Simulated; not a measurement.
The system is Al2O3.

```
Al O
1.0
     4.43348   -2.86990    0.00000
     4.43348    2.86990    0.00000
    -2.18855    0.00000    4.65786
Al O
4 6
Direct
  0.74202 0.92725 0.41896
  0.25798 0.07275 0.58104
  0.92725 0.74202 0.91896
  0.07275 0.25798 0.08104
  0.39269 0.18062 0.35495
  0.95736 0.04264 0.25000
  0.81938 0.60731 0.14505
  0.60731 0.81938 0.64505
  0.04264 0.95736 0.75000
  0.18062 0.39269 0.85495
```

The cell comes from a database or a generator and needn't be the stable form of this composition.

Base run:

| Item | Value |
| --- | --- |
| Program | unnamed code |
| Functional | PBE |
| Potentials or basis | built-in PAW |
| Cutoff | 300 eV |
| Density cutoff | 1200 eV |
| k mesh | 6 × 6 × 6 |
| Occupations | fermi-dirac, width 0.05 eV |
| Spin | no spin polarisation |

Its results: band gap on the k mesh 4.54 eV, direct; pressure 0.6 GPa; largest force 0.111 eV/Å.

Problem. The run is repeated on the same cell with these changes: cutoff from 300 eV to 420 eV (not typed: the program's choice for these potentials); k mesh from 6 × 6 × 6 to 3 × 3 × 3. What comes out?

Solution. Band gap on the k mesh 4.60 eV, direct; pressure 0.7 GPa; largest force 0.048 eV/Å.

Caveats: some runs use coarse meshes; the pressure holds a Pulay correction of +21.7 GPa for the finite cutoff (some runs); the cutoff lies under the one recommended for these potentials (some runs); odd divisions of the mesh miss points on the zone boundary, where band edges often lie, so the gap on the mesh can be too wide (some runs).

A k mesh can miss the band edges.

Time and hardware: of two timed runs behind this (PBE single point; inputs of 10 atoms), the shorter needed 0.95 s of wall time and the longer 3 s, on 4 threads of Arm Neoverse V1. Launch command: `dft run input.yaml --threads 4 --pin off --max-ram 11264MiB --backend cpu --events-out ev --progress --plain --runs-dir out`. The hosts were shared with other jobs. The program was a development build.
